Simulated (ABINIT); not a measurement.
Crystal: CuCl2.

```
CELL_PARAMETERS angstrom
-2.25486 2.25486 6.85990
2.25486 -2.25486 6.85990
2.25486 2.25486 -6.85990
ATOMIC_POSITIONS crystal
Cu 0.00000 0.00000 0.00000
Cl 0.00000 0.50000 0.50000
Cl 0.50000 0.00000 0.50000
```

Measurements of this composition are mostly on another form, of space group No. 12.

- Program: ABINIT 10.8.3 (patched build)
- Task: single point
- Functional: PBE
- Potentials or basis: JTH PAW PBE v2.0
- Cutoff: 707 eV
- k mesh: 8 × 8 × 8
- Occupations: fermi-dirac, width 0.05 eV
- Spin: no spin polarisation

On this cell: pressure 0.3 GPa; largest force under 0.003 eV/Å; band gap on the k mesh none (metal or under the smearing width).

The same run follows on a disturbed copy (atoms moved at random, drawn with an rms of 0.05 Å):

```
Cu Cl
1.0
    -2.25486    2.25486    6.85990
     2.25486   -2.25486    6.85990
     2.25486    2.25486   -6.85990
Cu Cl
1 2
Direct
  0.99872 0.00092 0.99175
  0.99851 0.50922 0.51018
  0.49498 0.00372 0.50176
```

Question: What does the disturbed cell give?

Answer: The energy (extrapolated to zero smearing) moves by +5.0 meV/atom; pressure 0.4 GPa; largest force 0.565 eV/Å; band gap on the k mesh none (metal or under the smearing width).

Forces on the atoms (eV/Å):
```
Cu   0.485  0.047  0.019
Cl  -0.565 -0.002 -0.009
Cl   0.080 -0.044 -0.010
```

Stress tensor (GPa, compression positive):
```
 0.67 -0.01  0.04
-0.01  0.45  0.00
 0.04  0.00 -0.01
```

Caveats: an odd number of electrons without spin polarisation forces a metal; a magnetic or distorted state may lie lower; the run has no spin polarisation; semilocal functionals often make such compounds metallic where correlation or magnetic order opens a gap, which also shifts bond lengths.

Of two timed runs behind this (PBE single point; inputs of 3 atoms), the shorter took 17 min of wall time and the longer 68 min, on one thread of Arm Neoverse V1 or Arm Neoverse V2. Launch command: `abinit run.abi > log 2>&1`. The hosts were shared with other jobs.
